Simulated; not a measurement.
**PbO: a relaxation**

This session takes PbO and sets out to relax the bulk.

Computed with an electronic-structure code (DFT PBE+D3(BJ), scalar-relativistic, plane waves, PAW, unless a step's input says otherwise).

2 further runs of the same task are left out: 2 that didn't finish.

## (1) The structure to begin with

The structure is orthorhombic, space group Pca2_1 (No. 29). Conventional cell: a = 5.791 Å, b = 5.955 Å, c = 5.452 Å, α = 90.00°, β = 90.00°, γ = 90.00°. O (site symmetry 1) has 3 Pb at 2.25 to 2.26 Å as nearest neighbours. Pb (site symmetry 1) has 3 O at 2.25 to 2.26 Å as nearest neighbours.

As a file:

```cif
data_structure
_symmetry_space_group_name_H-M 'Pca2_1'
_symmetry_Int_Tables_number 29
_cell_length_a 5.7908
_cell_length_b 5.9551
_cell_length_c 5.4517
_cell_angle_alpha 90.000
_cell_angle_beta 90.000
_cell_angle_gamma 90.000
_cell_volume 188.00
loop_
_atom_site_label
_atom_site_type_symbol
_atom_site_symmetry_multiplicity
_atom_site_Wyckoff_symbol
_atom_site_fract_x
_atom_site_fract_y
_atom_site_fract_z
_atom_site_occupancy
O1 O 4 a 0.11567 0.38448 0.86705 1
Pb1 Pb 4 a 0.47408 0.27863 0.75248 1
```

The structure comes from the Materials Project (structure only).

## (2) Probe: one point at the start

The input, input.yaml:

```yaml
crystal:
  lattice:
    - [5.7907904808, 0.0, 0.0]
    - [0.0, 5.9551204944, 0.0]
    - [0.0, 0.0, 5.4517004526]
  atoms:
    - { symbol: O, position: [0.115667, 0.384477, 0.86705] }
    - { symbol: O, position: [0.615667, 0.615523, 0.86705] }
    - { symbol: O, position: [0.384333, 0.384477, 0.36705] }
    - { symbol: O, position: [0.884333, 0.615523, 0.36705] }
    - { symbol: Pb, position: [0.474081, 0.278627, 0.752484] }
    - { symbol: Pb, position: [0.974081, 0.721373, 0.752484] }
    - { symbol: Pb, position: [0.525919, 0.721373, 0.252484] }
    - { symbol: Pb, position: [0.025919, 0.278627, 0.252484] }
basis:
  ecutwfc: 420
kpoints:
  mp_grid: { grid: [4, 4, 4] }
hamiltonian:
  xc: pbe
  dispersion: d3bj
scf:
  occupations: { method: gaussian, width: 0.1 }
output:
  forces: true
  stress: true
  eigenvalues: true
```

Launch:

```sh
$ dft run input.yaml --threads 4 --pin off --max-ram 10240MiB --backend cpu --events-out ev --progress --plain --runs-dir out
```

What it wrote, cut to the lines that bear on the results:

```text
Warning: RAYON_NUM_THREADS=4 ignored (pool sized by the plan → 4); use --threads N
[...]
Pseudopotentials: kind: paw
Pseudopotential: O, paw, valence charge 6, recommended cutoff 420 eV (normal), O.paw
Pseudopotential: Pb, paw, valence charge 14, recommended cutoff 420 eV (normal), Pb.paw
Functional definition: PBE
[...]
Crystal: 8 atoms, lattice volume = 188.001 Å³
Basis set: ecut = 420 eV, 3683 PW (Γ), exchange–correlation on 80×80×80 points (8 copies of the dense FFT grid, shifted against one another)
Bands: 48, of which v1, the nominal top of the filled ones, is band 40 counted from 1 (39 counted from 0)
Symmetry: 4 space group operations
Space group: Pca21 (ITA 29), of the structure as read, at distance tolerance 5.7e-5 Å
[...]
E sigma→0 (E₀):  -49895.766947 eV
Fermi energy:    7.227931 eV
[...]
--- Forces (eV/Å), atoms counted from 1 ---
  atom   1  O     -0.02942661    -0.00761803    -0.03070017
  atom   2  O     -0.02942661     0.00761803    -0.03070017
  atom   3  O      0.02942661    -0.00761803    -0.03070017
  atom   4  O      0.02942661     0.00761803    -0.03070017
  atom   5  Pb    -0.01925095     0.06714572     0.03070070
  atom   6  Pb    -0.01925095    -0.06714572     0.03070070
  atom   7  Pb     0.01925095    -0.06714572     0.03070070
  atom   8  Pb     0.01925095     0.06714572     0.03070070
[...]
--- Stress (GPa, compression-positive) ---
       -1.488573       0.000000      -0.000000
        0.000000      -1.242085       0.000000
       -0.000000       0.000000      -1.513302
  P = ⅓ Tr σ = -1.4147 GPa (-14.147 kbar)
--- Band table (eV; the first three rows and the last of 27) ---
[...]
```

It took 6.8 s on 4 threads of Intel Xeon Platinum 8488C (Sapphire Rapids), shared host; peak memory 0.61 GiB.

The probe gives pressure -1.4 GPa, largest force 0.08 eV/Å, gap on this mesh 2.40 eV. By this gap the next run takes a mesh of 6×6×6 and a smearing of 0.02 eV.

(Continued in part 2 of 3.)
